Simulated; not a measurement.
**Ionic part of the dielectric constant of CsI at 32 GPa, mode by mode**

All numbers below come from an electronic-structure code, DFT PBEsol, scalar-relativistic, plane waves, PAW. Settings: 420 eV plane-wave cutoff, Γ-centred 6×6×6 mesh, fixed occupations. No spin polarisation. Phonons by linear response, acoustic sum rule imposed.

Symmetry: Fm-3m, No. 225, cubic system. The conventional cell has a = 6.208 Å, b = 6.208 Å, c = 6.208 Å, α = 90.00°, β = 90.00°, γ = 90.00°. Around Cs (site symmetry m-3m) lie 6 I at 3.10 Å. Around I (site symmetry m-3m) lie 6 Cs at 3.10 Å.

Spin–orbit coupling is left out, which matters for heavy elements. Other phases may be more stable at this pressure.

The primitive cell has V = 59.81 Å³ and ε∞,zz = 5.067. Each polar mode adds Δε = (4.92064×10⁷/V)·S/ν² along z, with S its oscillator strength in e²/amu, ν in cm⁻¹ and V in Å³.

Problem. From these modes, find each Δε and ε0,zz.
```tsv
ν (cm⁻¹)	S_zz (e²/amu)
171.7	0.02624
```

Solution.
| ν (cm⁻¹) | Δε |
| --- | --- |
| 171.7 | 0.73 |

The sum is 0.732, so ε0,zz = 5.80; the run's tensor has 5.80.

Problem. Where do the longitudinal modes lie for a wave vector along z?

Solution. At 184 cm⁻¹. The Lyddane–Sachs–Teller product Π(ν_LO/ν_TO)² = 1.14 matches ε0/ε∞ = 1.14.

This rock-salt form isn't the usual stable structure of the compound at low pressure.

Run time: the PBEsol phonon run behind this took 37 s of wall time on one thread (processor not recorded). The program was a development build.
